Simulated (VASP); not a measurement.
Runs of VASP 6.6.1 on AgI. The structure is cubic, space group Fm-3m (No. 225). The conventional cell has a = 6.160 Å, b = 6.160 Å, c = 6.160 Å, α = 90.00°, β = 90.00°, γ = 90.00°. Ag (site symmetry m-3m) has 6 I at 3.08 Å as nearest neighbours. I (site symmetry m-3m) is surrounded by 6 Ag at 3.08 Å. Measurements of this composition are mostly on another form, of space group No. 229.

```csv
task,level,cell,cutoff (eV),gap on the mesh (eV),pressure (GPa),relaxed volume (Å³/atom)
single point,PBE,"Fm-3m, 29.22 Å³/atom",520,0.73,0.0,-
relaxation of cell and atoms,PBEsol,relaxed,600,0.38,0.0,(a)
relaxation of cell and atoms,PBE,relaxed,600,0.72,0.0,29.15
single point,PBEsol,"Fm-3m, 26.83 Å³/atom",520,0.38,0.0,-
```

Alike in all rows: potentials or basis VASP PAW PBE potentials, release 64 (Ag, I); no spin polarisation; k mesh 6 × 6 × 6; smearing fermi-dirac 0.02 eV.

Question: Estimate the missing entries.

Answer: (a) 26.82.

Caveats: spin-orbit coupling is left out, which moves the levels of the heavy elements; the PAW data sets were made with another functional, which shifts forces and pressure a little (some runs).

A k mesh can miss the band edges, and the runs leave out spin-orbit coupling on Ag, I.

Wall time of the runs with 2 atoms in the input: PBEsol single point, 9.9 s; PBE single point, 10 s; PBEsol cell relaxation, 26 s; PBE cell relaxation, 35 s. They ran on one MPI rank of Intel Xeon Platinum 8488C (Sapphire Rapids). Launch command: `mpirun -np 1 vasp_std > vasp.out`. This isn't a like-for-like benchmark. The hosts were shared with other jobs, which can slow a run.
